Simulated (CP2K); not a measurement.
ScTe:

```
CELL_PARAMETERS angstrom
4.12200 0.00000 0.00000
-2.06100 3.56976 0.00000
0.00000 0.00000 6.73500
ATOMIC_POSITIONS crystal
Te 0.66667 0.33333 0.75000
Te 0.33333 0.66667 0.25000
Sc 0.00000 0.00000 0.50000
Sc 0.00000 0.00000 0.00000
```

Base run:

```yaml
Program: CP2K 2026.2
Functional: PBE
Potentials_or_basis: POTENTIAL_UZH Te GTH-PBE-q6, Sc GTH-PBE-q11; TZV2P-MOLOPT-PBE-GTH basis
Density_cutoff: 6123 eV
k_mesh: 8 × 8 × 4
Occupations: fermi-dirac, width 0.05 eV
Spin: no spin polarisation
```

Its results: band gap on the k mesh none (metal or under the smearing width); pressure 3.1 GPa.

**Question.** After a change of settings the same cell gave: band gap on the k mesh none (metal or under the smearing width); pressure 4.0 GPa. Which change was it?
A. potentials or basis from POTENTIAL_UZH Te GTH-PBE-q6, Sc GTH-PBE-q11; TZV2P-MOLOPT-PBE-GTH basis to POTENTIAL_UZH Te GTH-PBE-q6, Sc GTH-PBE-q11; DZVP-MOLOPT-PBE-GTH basis; basis sets from Te TZV2P-MOLOPT-PBE-GTH-q6, Sc TZV2P-MOLOPT-PBE-GTH-q11 to Te DZVP-MOLOPT-PBE-GTH-q6, Sc DZVP-MOLOPT-PBE-GTH-q11
B. potentials or basis from POTENTIAL_UZH Te GTH-PBE-q6, Sc GTH-PBE-q11; TZV2P-MOLOPT-PBE-GTH basis to POTENTIAL_UZH Te GTH-PBE-q6, Sc GTH-PBE-q11; ccGRB-D basis; basis sets from Te TZV2P-MOLOPT-PBE-GTH-q6, Sc TZV2P-MOLOPT-PBE-GTH-q11 to Te ccGRB-D-q6, Sc ccGRB-D-q11
C. potentials or basis from POTENTIAL_UZH Te GTH-PBE-q6, Sc GTH-PBE-q11; TZV2P-MOLOPT-PBE-GTH basis to POTENTIAL_UZH Te GTH-PBE-q6, Sc GTH-PBE-q11; TZVP-MOLOPT-PBE-GTH basis; basis sets from Te TZV2P-MOLOPT-PBE-GTH-q6, Sc TZV2P-MOLOPT-PBE-GTH-q11 to Te TZVP-MOLOPT-PBE-GTH-q6, Sc TZVP-MOLOPT-PBE-GTH-q11

**Answer.** B.

Caveats: the basis of atomic orbitals isn't converged, which shifts pressures, moduli and gaps.

Time and hardware: 4 timed runs behind this (inputs of 4 atoms) took 34 to 91 s of wall time each, on one thread of Arm Neoverse V1. Launch command: `OMP_NUM_THREADS=1 cp2k.psmp -i scte_charges.inp -o scte_charges.out`. The hosts were shared, so the times are rough.
